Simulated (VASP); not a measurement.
Runs of VASP 6.6.1 on Ga11CoAs12 (a cell with a defect). The cell holds a defect, 24 atoms: a = 11.993 Å, b = 7.996 Å, c = 7.996 Å, α = 60.00°, β = 60.00°, γ = 60.00°. 

```tsv
task	spin	fixed moment (μB)	cell	gap on the mesh (eV)	moment (μB)	largest force (eV/Å)
single point	off	-	as given	(b)	-	1.72
single point	collinear, ferromagnetic start	-	as given	(a)	3.00	0.57
single point	collinear, ferromagnetic start	1	as given	-	1.00	0.78
single point	collinear, ferromagnetic start	3	as given	-	3.00	0.57
relaxation of the atoms	collinear, ferromagnetic start	-	atoms relaxed	0.21	3.00	0.02
```

Alike in all rows: level PBEsol+U; potentials or basis VASP PAW PBE potentials, release 64 (Co, Ga_d, As); Co d U = 4 eV; k mesh 2 × 2 × 2; cutoff (eV) 350; smearing gaussian 0.03 eV; the mesh is coarse, so values aren't converged.

Task: Estimate the missing entries.

Result: (a) 0.05; (b) none.

Caveats: all runs use coarse meshes; the cell is charged against a uniform background, so pressure and absolute levels hang on convention; the PAW data sets were made with another functional, which shifts forces and pressure a little; the U is typed as a test and isn't derived for this compound; the total moment is fixed, so each spin has its own Fermi level (some runs); U without spin polarisation on a metal has little footing (some runs).

A k mesh can miss the band edges, and the runs leave out spin-orbit coupling on As, Ga.

Wall times with 24 atoms in the input: PBEsol+U single point (4 runs), 2.3 to 8.2 min each; PBEsol+U relaxation, 15 min. They ran on 4 MPI ranks of Intel Xeon Platinum 8488C (Sapphire Rapids). Launch command: `mpirun -np 4 vasp_std > vasp.out`. The times give a sense of scale, and aren't a controlled comparison. The hosts were shared, so the times are rough.
